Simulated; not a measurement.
Input and command of a plane-wave DFT calculation:

```yaml
crystal:
  lattice:
    - [3.0681281473, 0.0, 0.0]
    - [-1.5340640736, 2.6570769176, 0.0]
    - [0.0, 0.0, 11.8150036947]
  atoms:
    - { symbol: Mo, position: [0.6666666667, 0.3333333333, 0.25] }
    - { symbol: Mo, position: [0.3333333333, 0.6666666667, 0.75] }
    - { symbol: S, position: [0.6666666667, 0.3333333333, 0.6209743383] }
    - { symbol: S, position: [0.3333333333, 0.6666666667, 0.3790256617] }
    - { symbol: S, position: [0.6666666667, 0.3333333333, 0.8790256617] }
    - { symbol: S, position: [0.3333333333, 0.6666666667, 0.1209743383] }
basis:
  ecutwfc: 420
kpoints:
  mp_grid: { grid: [12, 12, 4] }
hamiltonian:
  xc: pbe
scf:
  occupations: { method: gaussian, width: 0.02 }
output:
  forces: true
  stress: true
  eigenvalues: true
relax:
  adjacent_minimum: "off"
  f_tol: 0.008
  max_steps: 50
  cell: { stress_tol: 0.08, p_target: 12.0 }
```

```bash
dft run input.yaml --threads 1 --pin off --max-ram 2560MiB --backend cpu --events-out ev --progress --plain --runs-dir out
```

Processor: Intel(R) Xeon(R) 6975P-C (Granite Rapids), 1 thread, on a host shared with other jobs.

Problem. How long does it run, and how much memory does it take?

Solution. About 30 s on 1 thread of Intel(R) Xeon(R) 6975P-C (Granite Rapids) (shared host), peak memory 0.5 GiB. It solves 32 bands at 57 k points (the mesh reduced by symmetry) with about 1863 plane waves (on the last cell), in 38 SCF iterations over 6 ionic steps.
